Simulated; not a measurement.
Te2W:

```
CELL_PARAMETERS angstrom
3.49600 0.00000 0.00000
0.00000 6.28200 0.00000
0.00000 0.00000 14.07000
ATOMIC_POSITIONS crystal
W 0.00000 0.90050 0.50000
W 0.50000 0.09950 0.00000
W 0.50000 0.54140 0.51490
W 0.00000 0.45860 0.01490
Te 0.50000 0.80020 0.36000
Te 0.00000 0.19980 0.86000
Te 0.00000 0.85170 0.11070
Te 0.50000 0.14830 0.61070
Te 0.50000 0.35590 0.15510
Te 0.00000 0.64410 0.65510
Te 0.00000 0.29410 0.40350
Te 0.50000 0.70590 0.90350
```

Base run:

- Program: an electronic-structure code
- Functional: PBE
- Potentials or basis: built-in PAW
- Cutoff: 420 eV (not typed: the program's choice for these potentials)
- k mesh: 8 × 5 × 2
- Occupations: fermi-dirac, width 0.05 eV
- Spin: no spin polarisation
- Hubbard terms: W d U = 6.2 eV

Its results: pressure 3.7 GPa; largest force 0.377 eV/Å.

Question: The run is repeated on the same cell with these changes: k mesh from 8 × 5 × 2 to 3 × 2 × 1; hubbard terms from W d U = 6.2 eV to none; hubbard projectors from ortho-atomic (the default) to none. What comes out?

Answer: Pressure 2.6 GPa; largest force 0.175 eV/Å.

Several settings changed at once, so the effect can't be laid on one alone.

Caveats: some runs use coarse meshes; this functional lacks dispersion, which binds the layers, so the pressure and a relaxed spacing across them are unreliable; U without spin polarisation on a metal has little footing (some runs); the U is typed as a test and isn't derived for this compound (some runs).

Wall times with 12 atoms in the input: PBE single point, 7.9 s; PBE+U band structure, 7.8 min. They ran on 2 threads of Arm Neoverse V2. Launch command: `dft run input.yaml --threads 2 --pin off --max-ram 5120MiB --backend cpu --events-out ev --progress --plain --runs-dir out`. The times give a sense of scale, and aren't a controlled comparison. The hosts were shared with other jobs. The program was a development build.
